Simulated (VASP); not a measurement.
# CsBr (Pm-3m) in VASP: a series of runs

Runs on CsBr. Level: PBE. Tasks: single point.

Program: VASP 6.6.1. These are calculated values, not measurements. Logs are shortened: lines on timing, memory, paths and dates and some standing lists are left out, and cuts for length are marked.

## Step 1: Starting point

Symmetry: Pm-3m, No. 221, cubic system. The conventional cell has a = 4.326 Å, b = 4.326 Å, c = 4.326 Å, α = 90.00°, β = 90.00°, γ = 90.00°. Around Cs (site symmetry m-3m) lie 8 Br at 3.75 Å. Around Br (site symmetry m-3m) lie 8 Cs at 3.75 Å.

The cell comes from a database or a generator and needn't be the stable form of this composition.

## Step 2: Single point, PBE

Contents of INCAR:

```
ALGO = Normal ; EDIFF = 1E-6
ENCUT = 450 ; GGA = PE
ISIF = 2 ; ISMEAR = 0
LASPH = True ; LCHARG = True
LELF = True ; LREAL = False
LVHAR = True ; LWAVE = False
NELM = 60 ; PREC = Accurate
SIGMA = 0.02
```

Contents of KPOINTS:

```
k-points
0
Gamma
  3 3 3
```

Contents of POSCAR:

```
CsBr
1.0
    4.3256222200      0.0000000000      0.0000000000
    0.0000000000      4.3256222200      0.0000000000
    0.0000000000      0.0000000000      4.3256222200
Cs Br
1 1
Direct
    0.0000000000      0.0000000000      0.0000000000
    0.5000000000      0.5000000000      0.5000000000
```

Potentials or basis: VASP PAW PBE potentials, release 64 (Cs_sv_GW, Br_GW).

Command:

```
$ cat potpaw_PBE.64/Cs_sv_GW/POTCAR potpaw_PBE.64/Br_GW/POTCAR > POTCAR
$ mpirun -np 1 vasp_std > vasp.out
```

OUTCAR:

```text
EDIFF = 1E-6
   ENCUT = 450
   GGA = PE
   ISIF = 2
   ISMEAR = 0
   LASPH = True
   LREAL = False
   NELM = 60
   PREC = Accurate

 ion  position               nearest neighbor table
   1  0.000  0.000  0.000-
   2  0.500  0.500  0.500-

  LATTYP: Found a simple cubic cell.
 ALAT       =     4.3256222200

  Lattice vectors:

 A1 = (   4.3256222200,   0.0000000000,   0.0000000000)
 A2 = (   0.0000000000,   4.3256222200,   0.0000000000)
 A3 = (   0.0000000000,   0.0000000000,   4.3256222200)

Analysis of symmetry for initial positions (statically):
=====================================================================
 Subroutine PRICEL returns:
 Original cell was already a primitive cell.

 Routine SETGRP: Setting up the symmetry group for a
 simple cubic supercell.

 Subroutine GETGRP returns: Found 48 space group operations
 (whereof 48 operations were pure point group operations)
 out of a pool of 48 trial point group operations.

The static configuration has the point symmetry O_h .

Analysis of symmetry for dynamics (positions and initial velocities):
=====================================================================
 Subroutine PRICEL returns:
 Original cell was already a primitive cell.

 Routine SETGRP: Setting up the symmetry group for a
 simple cubic supercell.

 Subroutine GETGRP returns: Found 48 space group operations
 (whereof 48 operations were pure point group operations)
 out of a pool of 48 trial point group operations.

The dynamic configuration has the point symmetry O_h .

 Subroutine INISYM returns: Found 48 space group operations
 (whereof 48 operations are pure point group operations),
 and found     1 'primitive' translations

----------------------------------------------------------------------------------------

                                     Primitive cell

  volume of cell :      80.9368

  direct lattice vectors                    reciprocal lattice vectors
     4.325622220  0.000000000  0.000000000     0.231180614  0.000000000  0.000000000
     0.000000000  4.325622220  0.000000000     0.000000000  0.231180614  0.000000000
     0.000000000  0.000000000  4.325622220     0.000000000  0.000000000  0.231180614

  length of vectors
     4.325622220  4.325622220  4.325622220     0.231180614  0.231180614  0.231180614

  position of ions in fractional coordinates (direct lattice)
     0.000000000  0.000000000  0.000000000
     0.500000000  0.500000000  0.500000000

  ion indices of the primitive-cell ions
   primitive index   ion index
                 1           1
                 2           2

----------------------------------------------------------------------------------------

 KPOINTS: k-points

Automatic generation of k-mesh.
 Grid dimensions read from file:
 generate k-points for:    3    3    3

 Generating k-lattice:

  Cartesian coordinates                     Fractional coordinates (reciprocal lattice)
     0.077060205  0.000000000  0.000000000     0.333333333  0.000000000  0.000000000
     0.000000000  0.077060205  0.000000000     0.000000000  0.333333333  0.000000000
     0.000000000  0.000000000  0.077060205     0.000000000  0.000000000  0.333333333

  Length of vectors
     0.077060205  0.077060205  0.077060205

  Shift w.r.t. Gamma in fractional coordinates (k-lattice)
     0.000000000  0.000000000  0.000000000

 Subroutine IBZKPT returns following result:
 ===========================================

 Found      4 irreducible k-points:

 Following reciprocal coordinates:
            Coordinates               Weight
  0.000000  0.000000  0.000000      1.000000
  0.333333  0.000000  0.000000      6.000000
  0.333333  0.333333  0.000000     12.000000
  0.333333  0.333333  0.333333      8.000000
   k-points           NKPTS =      4   k-points in BZ     NKDIM =      4   number of bands    NBANDS=     12
   number of dos      NEDOS =    301   number of ions     NIONS =      2
   total plane-waves  NPLWV =  27000
   dimension x,y,z NGX =    30 NGY =   30 NGZ =   30
   dimension x,y,z NGXF=    60 NGYF=   60 NGZF=   60
   ions per type =               1   1
   NGX,Y,Z   is equivalent  to a cutoff of  11.53, 11.53, 11.53 a.u.
   NGXF,Y,Z  is equivalent  to a cutoff of  23.06, 23.06, 23.06 a.u.
 SYSTEM =  unknown system
   PREC   = accura    normal or accurate (medium, high low for compatibility)
   ISTART =      0    job   : 0-new  1-cont  2-samecut
   ICHARG =      2    charge: 1-file 2-atom 10-const
   ISPIN  =      1    spin polarized calculation?
   LNONCOLLINEAR =      F non collinear calculations
   LSORBIT =      F    spin-orbit coupling
   LASPH  =      T    aspherical Exc in radial PAW
   ENCUT  =  450.0 eV  33.07 Ry    5.75 a.u.   7.48  7.48  7.48*2*pi/ulx,y,z
   NELM   =     60;   NELMIN=  2; NELMDL= -5     # of ELM steps
   EDIFF  = 0.1E-05   stopping-criterion for ELM
   LREAL  =      F    real-space projection
   EDIFFG = 0.1E-04   stopping-criterion for IOM
   NSW    =      0    number of steps for IOM
   IBRION =     -1    ionic relax: 0-MD 1-quasi-New 2-CG
   NFREE  =      0    steps in history (QN), initial steepest desc. (CG)
   ISIF   =      2    stress and relaxation
   ISYM   =      2    0-nonsym 1-usesym 2-fastsym
   POTIM  = 0.5000    time-step for ionic-motion
   TEBEG  =    0.0;   TEEND  =   0.0 temperature during run
   PSTRESS=    0.0 pullay stress
   NELECT =      16.0000    total number of electrons
   NUPDOWN=      -1.0000    fix difference up-down
   EMIN   =  10.00;   EMAX   =-10.00  energy-range for DOS
   EFERMI =   0.00;   METHOD = LEGACY
   ISMEAR =     0;   SIGMA  =   0.02  broadening in eV -4-tet -1-fermi 0-gaus
   EFERMI_NEDOS =   21; number of points for ismear=-14 and -15
   IALGO  =     38    algorithm
   IMIX   =      4    mixing-type and parameters
     AMIX     =   0.40;   BMIX     =  1.00
     AMIX_MAG =   1.60;   BMIX_MAG =  1.00
  volume/ion in A,a.u.               =      40.47       273.09
  Fermi-wavevector in a.u.,A,eV,Ry     =   0.953673  1.802181 12.374397  0.909493
  Thomas-Fermi vector in A             =   2.082350
   LORBIT       =      0    0 simple, 1 ext, 2 COOP (PROOUT), +10 PAW based schemes
   GGA     = PE    functional components
   LHFCALC =     F    Hartree Fock is set to
   AEXX    =    0.0000 exact exchange contribution
   IVDW    =     0    specifies the selected vdW correction
   LEPSILON=     F    determine dielectric tensor
   LRPA    =     F    only Hartree local field effects (RPA)
 non-spin polarized calculation
 Gauss-broadening in eV      SIGMA  =   0.02
  energy-cutoff  :      450.00
  volume of cell :       80.94
 maximum number of plane-waves:      1767
 NGX is ok and might be reduce to    30
   NGX = 15   NGY = 15   NGZ = 15

 number of electron      16.0000000 magnetization

 Free energy of the ion-electron system (eV)
  ---------------------------------------------------
  ext. energy  EPLUGINS =         0.00000000
  ---------------------------------------------------
  free energy    TOTEN  =        -7.68965934 eV

  energy without entropy =       -7.68965934  energy(sigma->0) =       -7.68965934

 E-fermi :   0.4939     XC(G=0):  -7.9467

 val. band max:        0.3424317541   @ k =   0.0000   0.0000   0.0000
 cond. band min:       4.7582567093   @ k =   0.0000   0.0000   0.0000
 fundamental gap:      4.4158249552
 Fermi energy:         0.4938853517

 k-point     1 :       0.0000    0.0000    0.0000
  band No.  band energies     occupation
      1     -19.4594      2.00000
      2     -11.9815      2.00000
      3      -6.0675      2.00000
      4      -6.0675      2.00000
      5      -6.0675      2.00000
      6       0.3424      2.00000
      7       0.3424      2.00000
      8       0.3424      2.00000
      9       4.7583      0.00000
     10       5.2945      0.00000
     11       5.2945      0.00000
     12       9.3922      0.00000

 k-point     2 :       0.3333    0.0000    0.0000
  band No.  band energies     occupation
      1     -19.4238      2.00000
      2     -11.9897      2.00000
      3      -6.3484      2.00000
      4      -5.9961      2.00000
      5      -5.9961      2.00000
      6      -0.6602      2.00000
      7       0.2050      2.00000
      8       0.2050      2.00000
      9       5.9182      0.00000
     10       6.7030      0.00000
     11       7.1779      0.00000
     12       9.1040      0.00000

 k-point     3 :       0.3333    0.3333    0.0000
  band No.  band energies     occupation
      1     -19.3917      2.00000
      2     -11.9320      2.00000
      3      -6.4835      2.00000
      4      -6.3843      2.00000
      5      -5.9442      2.00000
      6      -0.4057      2.00000
      7      -0.1125      2.00000
      8       0.2756      2.00000
      9       5.9788      0.00000
     10       6.4194      0.00000
     11       7.8819      0.00000
     12       8.5009      0.00000

 k-point     4 :       0.3333    0.3333    0.3333
  band No.  band energies     occupation
      1     -19.3615      2.00000
      2     -11.8725      2.00000
      3      -6.3848      2.00000
      4      -6.3726      2.00000
      5      -6.3726      2.00000
      6      -0.4491      2.00000
      7      -0.4491      2.00000
      8      -0.2449      2.00000
      9       7.0574      0.00000
     10       7.9428      0.00000
     11       7.9428      0.00000
     12       8.3724      0.00000

------------------------ aborting loop because EDIFF is reached ----------------------------------------

  FORCE on cell =-STRESS in cart. coord.  units (eV):
  Direction    XX          YY          ZZ          XY          YZ          ZX
  --------------------------------------------------------------------------------------
  -------------------------------------------------------------------------------------
  Total        0.3192634      0.3192634      0.3192634     -0.0000000      0.0000000      0.0000000
  in kB        6.3199536      6.3199536      6.3199536     -0.0000000      0.0000000      0.0000000
  external PRESSURE =       6.3199536 kB  Pullay stress =       0.0000000 kB

 VOLUME and BASIS-vectors are now :
 -----------------------------------------------------------------------------
  energy-cutoff  :      450.00
  volume of cell :       80.94
      direct lattice vectors                 reciprocal lattice vectors
     4.325622220  0.000000000  0.000000000     0.231180614  0.000000000  0.000000000
     0.000000000  4.325622220  0.000000000     0.000000000  0.231180614  0.000000000
     0.000000000  0.000000000  4.325622220     0.000000000  0.000000000  0.231180614

 POSITION                                       TOTAL-FORCE (eV/Angst)
 -----------------------------------------------------------------------------------
      0.00000      0.00000      0.00000         0.000000      0.000000      0.000000
      2.16281      2.16281      2.16281         0.000000      0.000000      0.000000
 -----------------------------------------------------------------------------------
    total drift:                                0.000000      0.000000     -0.000000

  FREE ENERGIE OF THE ION-ELECTRON SYSTEM (eV)
  ---------------------------------------------------
  free  energy   TOTEN  =        -7.6896593411 eV

  energy  without entropy=       -7.6896593411  energy(sigma->0) =       -7.68965934
```

Run time: 8.1 s. Hardware: 1 thread of Intel Xeon Platinum 8259CL at 2.50GHz (Skylake/Cascade Lake), shared host; peak memory 0.17 GiB.

What came out:

```
Free energy            : -7.6897 eV
Pressure               : 0.6 GPa
Band gap on the k mesh : 4.42 eV, direct
```

Levels at points of the mesh, in eV from the valence-band top:
| k point | band 4 | band 5 | band 6 | band 7 | band 8 | band 9 | band 10 | band 11 | band 12 |
| --- | --- | --- | --- | --- | --- | --- | --- | --- | --- |
| (0.00, 0.00, 0.00) | -6.41 | -6.41 | 0.00 | 0.00 | 0.00 | 4.42 | 4.95 | 4.95 | 9.05 |

Caveat: the k mesh is coarse (spacing up to 0.48 Å⁻¹), so the values aren't converged; spin-orbit coupling is left out, which moves the levels of the heavy elements.

## Step 3: Single point, PBE

Contents of INCAR:

```
SYSTEM = CsBr
PREC = Accurate ; ENCUT = 500
EDIFF = 1E-7 ; ISMEAR = 0
SIGMA = 0.02 ; LREAL = .FALSE.
LASPH = .TRUE. ; NELM = 80
ALGO = Normal ; ISIF = 2
LWAVE = .FALSE. ; LCHARG = .TRUE.
GGA = PE ; LELF = .TRUE.
LVHAR = .TRUE.
```

Contents of KPOINTS:

```
regular mesh
0
G
  4 4 4
  0 0 0
```

POSCAR is that of step 2.

Potentials or basis: VASP PAW PBE potentials, release 64 (Cs_sv_GW, Br_GW).

Command:

```
$ cat potpaw_PBE.64/Cs_sv_GW/POTCAR potpaw_PBE.64/Br_GW/POTCAR > POTCAR
$ mpirun -np 1 vasp_std > vasp.out
```

Wall time 12 s (1 thread of Intel Xeon 6975P-C (Granite Rapids), shared host); peak memory 0.17 GiB.

It converged, with:

- Free energy: -7.6985 eV
- Pressure: 0.6 GPa
- Band gap on the k mesh: 4.41 eV, indirect (least direct gap 4.42 eV)

Levels at points of the mesh, in eV from the valence-band top:
```tsv
k point	band 6	band 7	band 8	band 9	band 10	band 11
(0.00, 0.00, 0.00)	-0.01	-0.01	-0.01	4.41	4.95	4.95
(0.50, 0.00, 0.00)	-1.27	-0.19	-0.19	5.93	7.18	7.60
(0.50, 0.50, 0.00)	-0.57	-0.57	0.00	5.26	5.49	7.21
(0.50, 0.50, 0.50)	-1.11	-1.11	-1.11	8.21	8.21	8.21
```

Caveat: spin-orbit coupling is left out, which moves the levels of the heavy elements.

[end of part 1 of 2]
